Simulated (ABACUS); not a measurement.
Runs of ABACUS 3.10.1 on YN. Symmetry: F-43m, No. 216, cubic system. Conventional cell: a = 5.296 Å, b = 5.296 Å, c = 5.296 Å, α = 90.00°, β = 90.00°, γ = 90.00°. Around Y (site symmetry -43m) lie 4 N at 2.29 Å. N (site symmetry -43m) has 4 Y at 2.29 Å as nearest neighbours. The cell comes from a database or a generator and needn't be the stable form of this composition.

```csv
task,level,potentials or basis,U,k mesh,cutoff (eV),SCF threshold on the density,max SCF steps,eigensolver,mixing share,symmetry key,mesh quality,gap on the mesh (eV),pressure (GPa),V0 of scaled cells (Å³/atom),B0 (GPa)
single point,PBE,"PseudoDojo NC SR 0.4.1 PBE standard, DZP LCAO (the cutoffs set its grid)",-,4 × 4 × 4,1361,1e-07,100,genelpa,0.7,1,coarse,2.08,(b),-,-
equation of state,LDA,"SG15 ONCV 1.2 PBE, plane waves",-,6 × 6 × 6,1143,1e-08,100,dav,0.7,1,not flagged,-,-,17.66,124
equation of state,PBEsol,"SG15 ONCV 1.2 PBE, plane waves",-,6 × 6 × 6,1143,1e-08,100,dav,0.7,1,not flagged,-,-,17.93,119
single point,PBE+U,"PseudoDojo NC SR 0.4.1 PBE standard, DZP LCAO (the cutoffs set its grid)",Y d U = 2 eV,4 × 4 × 4,1361,1e-06,120,genelpa,0.2,-1,coarse,1.92,(a),-,-
single point,PBE+U,"PseudoDojo NC SR 0.4.1 PBE standard, DZP LCAO (the cutoffs set its grid)",Y d U = 6 eV,4 × 4 × 4,1361,1e-06,120,genelpa,0.2,-1,coarse,1.66,8.1,-,-
single point,PBE+U,"PseudoDojo NC SR 0.4.1 PBE standard, DZP LCAO (the cutoffs set its grid)",Y d U = 8 eV,4 × 4 × 4,1361,1e-06,120,genelpa,0.2,-1,coarse,1.56,11.0,-,-
single point,PBE+U,"PseudoDojo NC SR 0.4.1 PBE standard, DZP LCAO (the cutoffs set its grid)",Y d U = 4 eV,4 × 4 × 4,1361,1e-06,120,genelpa,0.2,-1,coarse,1.79,5.1,-,-
equation of state,r2SCAN,"SG15 ONCV 1.2 PBE, plane waves",-,6 × 6 × 6,1143,1e-08,100,dav,0.7,1,not flagged,-,-,18.27,118
equation of state,SCAN,"SG15 ONCV 1.2 PBE, plane waves",-,6 × 6 × 6,1143,1e-08,100,dav,0.7,1,not flagged,-,-,18.25,119
```

Alike in all rows: no spin polarisation; cell as given; smearing fermi-dirac 0.05 eV.

Q: Fill in the values left out.

A: (a) 2.1; (b) -0.9.

Caveats: some runs use coarse meshes; the atomic orbitals were generated for these runs and aren't a published set (some runs); the basis of atomic orbitals isn't converged, which shifts pressures, moduli and gaps (some runs); the potentials were made for another functional, which shifts forces and pressure (some runs).

A k mesh can miss the band edges, and the runs leave out spin-orbit coupling on Y.

Wall-clock times with 2 atoms in the input: PBE single point, 9 s; PBE+U single point (4 runs), 9.3 to 12 s each; LDA equation of state, 13 s; PBEsol equation of state, 14 s; SCAN equation of state, 50 s; r2SCAN equation of state, 50 s. They ran on 4 MPI ranks of Intel Xeon Platinum 8488C (Sapphire Rapids). Launch command: `OMP_NUM_THREADS=1 mpirun -np 4 abacus > log`. Each time covers all that its run computed. The hosts were shared, so the times are rough.
